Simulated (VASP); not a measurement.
PbAu2:

```xyz
6
Lattice="0.0000 3.9635 3.9635 3.9635 0.0000 3.9635 3.9635 3.9635 0.0000" Properties=species:S:1:pos:R:3 pbc="T T T"
Pb    5.9452    5.9452    5.9452
Pb    3.9635    3.9635    3.9635
Au    2.9726    0.9909    2.9726
Au    2.9726    2.9726    0.9909
Au    0.9909    2.9726    2.9726
Au    0.9909    0.9909    0.9909
```

| Property | Result |
| --- | --- |
| Program | VASP 6.6.1 |
| Task | relaxation of cell and atoms |
| Functional | revPBE |
| Dispersion | D4 |
| Potentials or basis | VASP PAW PBE potentials, release 64 (Pb_d, Au) |
| Cutoff | 600 eV |
| k mesh | 6 × 6 × 6 |
| Occupations | fermi-dirac, width 0.05 eV |
| Spin | no spin polarisation |

At the start: pressure 2.8 GPa; volume 20.75 Å³/atom.

Question: How do energy, volume and symmetry change on relaxing?

Answer: Over 3 steps the energy falls by 5.0 meV/atom and the volume is 21.34 Å³/atom (+2.8 %); space group Fd-3m (No. 227, to 0.05 Å).

Step by step:
| step | energy change (eV) | largest force (eV/Å) | pressure (GPa) | volume (Å³) |
| --- | --- | --- | --- | --- |
| 1 | 0.0000 | 0.0000 | 2.83 | 124.53 |
| 2 | -0.0066 | 0.0000 | -2.23 | 131.26 |
| 3 | -0.0297 | 0.0000 | -0.01 | 128.02 |

Final structure:
```
Pb Au
1.0
     0.00000    4.00020    4.00020
     4.00020    0.00000    4.00020
     4.00020    4.00020    0.00000
Pb Au
2 4
Direct
  0.75000 0.75000 0.75000
  0.50000 0.50000 0.50000
  0.12500 0.62500 0.12500
  0.12500 0.12500 0.62500
  0.62500 0.12500 0.12500
  0.12500 0.12500 0.12500
```

Caveat: the PAW data sets were made with another functional, which shifts forces and pressure a little; pairwise dispersion overbinds metals, which lowers pressure and volume.

Timing: the revPBE+D4 cell relaxation behind this (6 atoms in its input) took 3.1 min on one MPI rank of Intel Xeon 6975P-C (Granite Rapids). The command was `mpirun -np 1 vasp_std > vasp.out`. The host was shared with other jobs.
